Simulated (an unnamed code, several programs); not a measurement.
A 7-atom cell of K₄BeAs₂ started from a crystallographic database, relaxed with r2SCAN in the unnamed code (plane waves, PAW): the symmetry is R-3m (No. 166, trigonal); a = 5.675 Å, c = 25.861 Å in the conventional setting, 34.35 Å³ an atom. K is surrounded by 3 As at 3.42 Å and 3 Be at 3.46 Å; K is surrounded by 4 As at 3.32–3.47 Å; Be is surrounded by 2 As at 2.07 Å and 6 K at 3.46 Å; As is surrounded by 1 Be at 2.07 Å and 7 K at 3.32–3.47 Å. The cell was then scaled with its shape and fractional coordinates held, which makes it stiffer than a relaxed compression. No spin polarisation and no zero-point or thermal motion.

```csv
V (Å³/atom),E (meV/atom)
32.286,9.08
33.316,2.15
34.347,0.00
36.407,7.41
```

(1) Pass a cubic E = c₀ + c₁u + c₂u² + c₃u³, with u = V − 34.089 Å³, through these points.

(2) Where is the minimum, and what bulk modulus follows?

(3) Predict the energy and the pressure at the withheld volume, 35.377 Å³.

Results:

(1) c₀ = 0.12, c₁ = -0.999, c₂ = 2.020, c₃ = -0.1005 (meV and Å³).

(2) dE/du = 0 at u = +0.252, so V₀ = 34.34 Å³. B = V₀ d²E/dV² = 34.34 × (2c₂ + 6c₃u) = 34.34 × 3.887 = 133 meV/Å³, and 1 meV/Å³ is 0.16022 GPa: 21 GPa. A third-order Birch-Murnaghan fit to all five points gives 34.35 Å³ and 21 GPa.

(3) With u = +1.288: E ≈ 1.97 meV and P = −dE/dV ≈ -0.59 GPa. The run gives 1.94 meV and, from its stress, -0.59 GPa.

Run times: 5 of the runs behind this (r2SCAN single point; inputs of 7 atoms) took 8.4 to 9.5 s of wall time each (median 8.8 s), on 2 threads of Arm Neoverse V2. Launch command: `dft run input.yaml --threads 2 --pin off --max-ram 3686MiB --backend cpu --events-out ev --progress --plain --runs-dir out`. The hosts were shared, so the times are rough. The unnamed code was a development build.
